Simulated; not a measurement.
All numbers below come from DFT PBE, scalar-relativistic, plane waves, PAW. Settings: cutoff 420 eV, Γ-centred meshes spaced at most about 0.3 Å⁻¹ (2π included), Gaussian smearing. No spin polarisation.

Temperature and zero-point effects are left out.

Two relaxed structures of KF:

1. Space group F-43m (No. 216), cubic, a = 5.953 Å. Around K lie 4 F at 2.58 Å; F has 4 K at 2.58 Å.

2. Space group P6_3/mmc (No. 194), hexagonal, a = 3.783 Å, c = 12.857 Å. Around K on a site of symmetry -6m2 lie 6 F at 2.72 Å; K on a site of symmetry -3m has 6 F at 2.70 Å; F has 6 K at 2.70–2.72 Å.

Question: Which would you expect to be lower, and how large is the difference?

Answer: Cell 2 is lower, by 67 meV/atom. Cell 1 has the zinc blende type, space group F-43m (No. 216), 26.4 Å³/atom and a gap of 5.06 eV on its mesh; cell 2 has space group P6_3/mmc (No. 194), 19.9 Å³/atom and a gap of 5.74 eV. Counting F atoms around K (those within 1.25 times the shortest such distance or 1.15 times the sum of covalent radii), cell 1 has K 4 and cell 2 has K 6. The denser one is the lower, and pressure would at first widen the difference. Both come from invented guesses. The lowest form computed isn't among them: it has the rock salt type, space group Fm-3m (No. 225), 19.9 Å³/atom, is reached from a cell as deposited in COD and lies 18 meV/atom below the best shown. Checks on cell 1: no imaginary mode on a 4×4×4 q mesh.

Kohn–Sham gaps at this level usually fall short of measured ones. Cells relaxed within their symmetry can be saddle points. Some candidate types were left out of the draw beforehand, so a known form may be missing.
